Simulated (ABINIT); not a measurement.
# HgTe (P3_121) in ABINIT: single point with PBE

Aim: the single point of HgTe with PBE.

Program: ABINIT 10.8.3 (patched build). These are calculated values, not measurements. Logs are shortened: lines on timing, memory, paths and dates and some standing lists are left out, and cuts for length are marked. The log counts tension as positive stress, the text compression.

## Step 1: The undisturbed crystal

It takes space group P3_121 (No. 152, trigonal). Conventional cell: a = 4.655 Å, b = 4.655 Å, c = 10.423 Å, α = 90.00°, β = 90.00°, γ = 120.00°. Hg (site symmetry 2) has 2 Te at 2.72 Å as nearest neighbours. Te (site symmetry 2) has 2 Hg at 2.72 Å as nearest neighbours.

Measurements of this composition are mostly on another form, of space group No. 216.

## Step 2: Single point, PBE (atoms moved at random, drawn with an rms of 0.05 Å)

Contents of run.abi:

```
# Pseudopotentials
pp_dirpath "./"
pseudos "Hg.GGA_PBE-JTH.xml, Te.GGA_PBE-JTH.xml"

# Structure
acell 3*1.0
rprim
     8.7975018683     0.0000000000     0.0000000000
    -4.3987509342     7.6188601078     0.0000000000
     0.0000000000     0.0000000000    19.6969718749
ntypat 2
znucl 80 52
natom 6
typat 1 1 1 2 2 2
xred
     0.6870020000     0.0029930000     0.3336230000
    -0.0115720000     0.6905980000     0.6642660000
     0.3073740000     0.3172370000     0.0038490000
     0.5123620000     0.0007960000     0.8311480000
     0.0089100000     0.5333820000     0.1667910000
     0.4851120000     0.4838120000     0.4990600000
chkprim 0
chksymtnons 0
tolsym 1.0e-6

# Plane-wave basis
ecut 19.0
pawecutdg 38.0
pawxcdev 0

# k points
kptopt 1
ngkpt 7 7 3
nshiftk 1
shiftk 0.0 0.0 0.0

# Exchange and correlation
ixc 11

# Bands and occupations
nband 33
occopt 3
tsmear 0.00183747

# SCF cycle
nstep 100
tolvrs 1.0e-9

# Output
iomode 3
prtwf 0
prteig 0
prtebands 0
prtden 1
prtvha 1
prtvclmb 1
prtpot 1
```

Potentials or basis: JTH PAW PBE v2.0.

Run with:

```sh
$ abinit run.abi > log 2>&1
```

run.abo:

```text
.Version 10.8.3 of ABINIT
 Symmetries : space group P1 (#  1); Bravais aP (primitive triclinic)
================================================================================
 Values of the parameters that define the memory need of the present run
     intxc =       0    ionmov =       0      iscf =      17    lmnmax =      18
     lnmax =       6     mgfft =      80  mpssoang =       3    mqgrid =    5466
     natom =       6  nloc_mem =       2    nspden =       1   nspinor =       1
    nsppol =       1      nsym =       1    n1xccc =       1    ntypat =       2
    occopt =       3   xclevel =       2
       mpw =        5247          nfft =      103680          nkpt =          74
 PAW method is used; the additional fine FFT grid is defined by:
   mgfftf=       120    nfftf =    300000
================================================================================
================================================================================

--------------------------------------------------------------------------------
------------- Echo of variables that govern the present computation ------------
--------------------------------------------------------------------------------
 -outvars: echo values of preprocessed input variables --------
            acell      1.0000000000E+00  1.0000000000E+00  1.0000000000E+00 Bohr
              amu      2.00590000E+02  1.27600000E+02
          chkprim           0
      chksymtnons           0
             ecut      1.90000000E+01 Hartree
                       outvar_i_n : Printing only first  50 k-points.
              ixc          11
                       outvar_i_n : Printing only first  50 k-points.
         kptrlatt        7    0    0      0    7    0      0    0    3
          kptrlen      5.90909156E+01
            natom           6
            nband          33
            ngfft          36      36      80
          ngfftdg          50      50     120
             nkpt          74
            nstep         100
             nsym           1
           ntypat           2
                       prtocc : prtvol=0, do not print more k-points.
           occopt           3
        pawecutdg      3.80000000E+01 Hartree
         pawxcdev           0
        prtebands           0
           prteig           0
           prtpot           1
         prtvclmb           1
           prtvha           1
            prtwf           0
            rprim      8.7975018683E+00  0.0000000000E+00  0.0000000000E+00
                      -4.3987509342E+00  7.6188601078E+00  0.0000000000E+00
                       0.0000000000E+00  0.0000000000E+00  1.9696971875E+01
          spgroup           1
           tolsym      1.00000000E-06
           tolvrs      1.00000000E-09
           tsmear      1.83747000E-03 Hartree
            typat      1  1  1  2  2  2
           useylm           1
                       outvars : Printing only first  50 k-points.
           xangst      3.1913280101E+00  1.2066959328E-02  3.4774154613E+00
                      -1.6613906355E+00  2.7843026990E+00  6.9237698204E+00
[... 211 lines left out ...]
  -0.11260   -0.11105   -0.11052   -0.08037   -0.02524   -0.02462    0.01087    0.01356
   0.03834
      occupation numbers for kpt#   1
   2.00000    2.00000    2.00000    2.00000    2.00000    2.00000    2.00000    2.00000
   2.00000    2.00000    2.00000    2.00000    2.00000    2.00000    2.00000    2.00000
   2.00000    2.00000    2.00000    2.00000    2.00000    2.00000    2.00000    2.00000
   1.99996    1.99991    1.99988    0.00240    0.00000    0.00000    0.00000    0.00000
   0.00000
 prteigrs : prtvol=0 or 1, do not print more k-points.

--- !EnergyTerms
iteration_state     : {dtset: 1, }
comment             : Components of total free energy in Hartree
kinetic             :  3.81386917494175E+01
hartree             :  3.52243191458121E+01
xc                  : -2.18384103115383E+01
Ewald energy        : -1.20113206055725E+02
psp_core            :  1.87663143764000E+01
local_psp           : -9.86561478480194E+01
PAW spherical_terms : -3.16664200833093E+00
internal            : -1.51645080951984E+02
'-kT*entropy'       : -1.06546980766188E-06
total_energy        : -1.51645082017454E+02
total_energy_eV     : -4.12647289908040E+03
...

--- !EnergyTermsDC
iteration_state     : {dtset: 1, }
comment             : '"Double-counting" decomposition of free energy'
band_energy         : -1.71284334278778E+01
Ewald energy        : -1.20113206055725E+02
psp_core            :  1.87663143764000E+01
xc_dc               : -3.63273830617352E+01
PAW spherical_terms :  3.15762578791022E+00
internal            : -1.51645082381028E+02
'-kT*entropy'       : -1.06546980766188E-06
total_energy_dc     : -1.51645083446497E+02
total_energy_dc_eV  : -4.12647293796666E+03
...

--- !EnergyTermsWithPAWCore
iteration_state     : {dtset: 1, }
comment             : 'Components of total free energy, including PAW core contributions'
Total energy        : -7.92519663504096E+04
Total energy DC     : -7.92519663518386E+04
Total energy (eV)   : -2.15655586711448E+06
Total energy DC (eV): -2.15655586715337E+06
...

 Cartesian components of stress tensor (hartree/bohr^3)
  sigma(1 1)= -4.71813003E-05  sigma(3 2)= -2.97624548E-06
  sigma(2 2)= -2.36372891E-05  sigma(3 1)= -8.61620835E-06
  sigma(3 3)= -3.38033678E-05  sigma(2 1)= -3.85896301E-06

-Cartesian components of stress tensor (GPa)         [Pressure=  1.0260E+00 GPa]
- sigma(1 1)= -1.38812178E+00  sigma(3 2)= -8.75641652E-02
- sigma(2 2)= -6.95433055E-01  sigma(3 1)= -2.53497602E-01
- sigma(3 3)= -9.94529418E-01  sigma(2 1)= -1.13534611E-01

== END DATASET(S) ==============================================================
================================================================================

 -outvars: echo values of variables after computation  --------
            acell      1.0000000000E+00  1.0000000000E+00  1.0000000000E+00 Bohr
           etotal     -1.5164508345E+02
            fcart     -1.2335768998E-03  3.6503662099E-03 -2.6032314426E-03
                       6.9822482325E-03  2.2775176304E-03  6.9714780378E-03
                       7.1761289545E-03 -2.5586712020E-03 -7.5955602964E-03
                      -2.1399160867E-03  1.5472065295E-03  2.2115927531E-03
                      -4.7794527617E-03 -3.5613989700E-04  5.0547905234E-03
                      -6.0054314388E-03 -4.5602792708E-03 -4.0390695755E-03
            rprim      8.7975018683E+00  0.0000000000E+00  0.0000000000E+00
                      -4.3987509342E+00  7.6188601078E+00  0.0000000000E+00
                       0.0000000000E+00  0.0000000000E+00  1.9696971875E+01
           strten     -4.7181300253E-05 -2.3637289105E-05 -3.3803367849E-05
                      -2.9762454821E-06 -8.6162083511E-06 -3.8589630052E-06
           xangst      3.1913280101E+00  1.2066959328E-02  3.4774154613E+00
                      -1.6613906355E+00  2.7843026990E+00  6.9237698204E+00
                       6.9252193279E-01  1.2790130225E+00  4.0118853048E-02
                       2.3834164034E+00  3.2092548029E-03  8.6632123859E+00
                      -1.2000833338E+00  2.1504506851E+00  1.7384940553E+00
                       1.1322303322E+00  1.9505979708E+00  5.2017965191E+00
             xred      6.8700200000E-01  2.9930000000E-03  3.3362300000E-01
                      -1.1572000000E-02  6.9059800000E-01  6.6426600000E-01
                       3.0737400000E-01  3.1723700000E-01  3.8490000000E-03
                       5.1236200000E-01  7.9600000000E-04  8.3114800000E-01
                       8.9100000000E-03  5.3338200000E-01  1.6679100000E-01
                       4.8511200000E-01  4.8381200000E-01  4.9906000000E-01
 Calculation completed.
```

Run time: 44 min. Hardware: 1 thread of Arm Neoverse V1, shared host; peak memory 0.52 GiB.

What came out:

```yaml
Free_energy: -4126.4729 eV
Pressure: 1.0 GPa
Largest_force: 0.553 eV/Å
Band_gap_on_the_k_mesh: 0.69 eV, indirect (least direct gap 0.82 eV)
Valence_electrons_inside_the_program's_atomic_spheres: Hg 9.94, 9.95; Te 3.09, 3.10
```

Forces in eV/Å, atoms in the order of the input:
```
Hg  -0.063  0.188 -0.134
Hg   0.359  0.117  0.358
Hg   0.369 -0.132 -0.391
Te  -0.110  0.080  0.114
Te  -0.246 -0.018  0.260
Te  -0.309 -0.234 -0.208
```

Caveat: spin-orbit coupling is left out, which moves the levels of the heavy elements; an odd mesh through Γ misses points on the zone boundary, where band edges often lie.
